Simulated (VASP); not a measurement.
BaO: relaxation of cell and atoms with PBEsol

BaO:

```xyz
4
Lattice="3.8186 0.0000 0.0000 -1.9093 3.3070 0.0000 0.0000 0.0000 6.6542" Properties=species:S:1:pos:R:3 pbc="T T T"
Ba    0.0000    2.2047    1.6635
Ba    1.9093    1.1023    4.9906
O     0.0000    0.0000    3.3271
O     0.0000    0.0000    0.0000
```

The cell comes from a database or a generator and needn't be the stable form of this composition.

```json
{
  "Program": "VASP 6.6.1",
  "Task": "relaxation of cell and atoms",
  "Functional": "PBEsol",
  "Potentials or basis": "VASP PAW PBE potentials, release 64 (Ba_sv, O)",
  "Cutoff": "600 eV",
  "k mesh": "9 × 9 × 4",
  "Occupations": "gaussian, width 0.02 eV",
  "Spin": "no spin polarisation",
  "Further INCAR settings": "ALGO = Fast; EDIFF = 1e-07; IBRION = 2; EDIFFG = -0.005; NSW = 90; ISIF = 3"
}
```

```
Relaxed volume                         : 20.39 Å³/atom
Relaxed cell                           : a = 3.783 Å, b = 3.783 Å, c = 6.583 Å, α = 90.00°, β = 90.00°, γ = 120.00°
Space group after relaxing (to 0.05 Å) : P6_3/mmc (No. 194)
Energy gained by relaxing              : 4.2 meV/atom
Ionic steps                            : 5
Pressure after relaxing                : 0.0 GPa
Band gap on the k mesh                 : 2.34 eV, indirect (least direct gap 2.40 eV)
```

The path:
```
step  energy change (eV)  largest force (eV/Å)  pressure (GPa)  volume (Å³)
   1              0.0000                0.0000           -2.10        84.03
   2             -0.0147                0.0000            0.79        80.72
   3             -0.0168                0.0000           -0.01        81.56
   4             -0.0168                0.0000            0.04        81.51
   5             -0.0168                0.0000           -0.02        81.57
```

Final structure:
```
CELL_PARAMETERS angstrom
3.78256 0.00000 0.00000
-1.89128 3.27579 0.00000
0.00000 0.00000 6.58306
ATOMIC_POSITIONS crystal
Ba 0.33333 0.66667 0.25000
Ba 0.66667 0.33333 0.75000
O 0.00000 0.00000 0.50000
O 0.00000 0.00000 0.00000
```

Levels at points of the mesh, in eV from the valence-band top:
```tsv
k point	band 12	band 13	band 14	band 15	band 16	band 17	band 18	band 19	band 20
(0.00, 0.00, 0.00)	-1.06	-1.06	-0.92	-0.92	0.00	3.15	3.92	4.06	5.14
(0.00, 0.00, 0.50)	-1.33	-1.03	-1.03	-1.03	-1.03	4.06	4.06	5.58	5.58
```

It took 4.5 min on 1 thread of Intel(R) Xeon(R) Platinum 8259CL CPU @ 2.50GHz (Skylake/Cascade Lake), with other jobs on the host, peak memory 0.27 GiB.

Caveat: the PAW data sets were made with another functional, which shifts forces and pressure a little; spin-orbit coupling is left out, which moves the levels of the heavy elements; an odd mesh through Γ misses points on the zone boundary, where band edges often lie.
